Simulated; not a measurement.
## Structure search for BW

Theory: DFT PBE, scalar-relativistic, plane waves, PAW. All cells share a 420 eV cutoff and Γ-centred k meshes spaced at most about 0.3 Å⁻¹ (about 0.25 or finer for metals, 2π included). No spin polarisation.

The zero of energy is the elements' standard structures at the same level; no fitted shifts are applied.

These are static total energies at zero pressure. The comparison covers the computed candidates alone. These runs have no spin–orbit coupling, which can matter for W.

Invented guesses and database cells were relaxed alike, and ends that match in structure were merged. ΔE counts from the first row. Coordination counts B atoms around W (those within 1.25 times the shortest such distance or 1.15 times the sum of covalent radii; a plus sign parts nearer from farther groups). The ends were matched against large subsets of the Crystallography Open Database and the Materials Project, so a missing match doesn't prove that a structure is unreported.

| # | reached from | type and space group | atoms | Å³/atom | coordination | ΔE (meV/atom) | gap on mesh (eV) | in databases | checks |
| --- | --- | --- | --- | --- | --- | --- | --- | --- | --- |
| 1 | a cell as deposited in COD | I4_1/amd (No. 141) | 8 | 10.5 | W 7 | 0 | 0.00 | COD | - |
| 2 | a Materials Project cell | CrB, Cmcm (No. 63) | 4 | 10.5 | W 7 | 14 | 0.00 | Materials Project | no imaginary mode at Γ (other wave vectors untested) |
| 3 | MnP type (Pnma), changed on relaxing | anti-nickel arsenide, P6_3/mmc (No. 194) | 4 | 11.2 | W 6 | 269 | 0.00 | no match | - |
| 4 | tungsten carbide type (P-6m2) | tungsten carbide, P-6m2 (No. 187) | 2 | 11.5 | W 6 | 456 | 0.00 | no match | - |
| 5 | caesium chloride type (Pm-3m) | caesium chloride, Pm-3m (No. 221) | 2 | 10.9 | W 8 | 727 | 0.00 | no match | - |
| 6 | random cell | P4/mmm (No. 123) | 2 | 13.1 | W 4 | 1153 | 0.00 | no match | - |
| 7 | zinc blende type (F-43m) | zinc blende, F-43m (No. 216) | 2 | 14.2 | W 4 | 1286 | 0.00 | no match | - |
| 8 | NaTl (B32) type (Fd-3m) | NaTl (B32), Fd-3m (No. 227) | 4 | 12.1 | W 4+6 | 1665 | 0.00 | no match | - |
| 9 | random cell | P6/mmm (No. 191) | 2 | 14.3 | W 2 | 1960 | 0.00 | no match | - |
| 10 | random cell | P6/mmm (No. 191) | 6 | 18.4 | W 2 | 2918 | 0.00 | no match | - |

The lowest: Space group I4_1/amd (No. 141), tetragonal, a = 3.142 Å, c = 16.988 Å. B is surrounded by 2 B at 1.89 Å, 6 W at 2.33–2.35 Å and 1 W at 2.50 Å; around W lie 6 B at 2.33–2.35 Å, 1 B at 2.50 Å and 6 W at 2.86–2.90 Å. Its energy over the elements is −0.37 eV/atom. It is a structure that the Crystallography Open Database (COD) lists.

```cif
data_structure
_symmetry_space_group_name_H-M 'I4_1/amd:1'
_symmetry_Int_Tables_number 141
_cell_length_a 3.1425
_cell_length_b 3.1425
_cell_length_c 16.9882
_cell_angle_alpha 90.000
_cell_angle_beta 90.000
_cell_angle_gamma 90.000
_cell_volume 167.76
loop_
_atom_site_label
_atom_site_type_symbol
_atom_site_symmetry_multiplicity
_atom_site_Wyckoff_symbol
_atom_site_fract_x
_atom_site_fract_y
_atom_site_fract_z
_atom_site_occupancy
B1 B 8 e 0.00000 0.00000 0.34389 1
W1 W 8 e 0.00000 0.00000 0.19688 1
```

The second: Space group Cmcm (No. 63), orthorhombic, a = 3.179 Å, b = 8.505 Å, c = 3.104 Å. Around B lie 2 B at 1.87 Å, 6 W at 2.33–2.36 Å and 1 W at 2.50 Å; W is surrounded by 6 B at 2.33–2.36 Å, 1 B at 2.50 Å and 6 W at 2.85–2.91 Å. Counting B atoms around W, the first and the second both have W 7. The first and the second both hold B–B chains. Shaken at random and relaxed again, row 2 came back. Cells without such a test can be saddle points. Some structure types and database cells were kept out of the candidates from the start, so a known form may be missing.
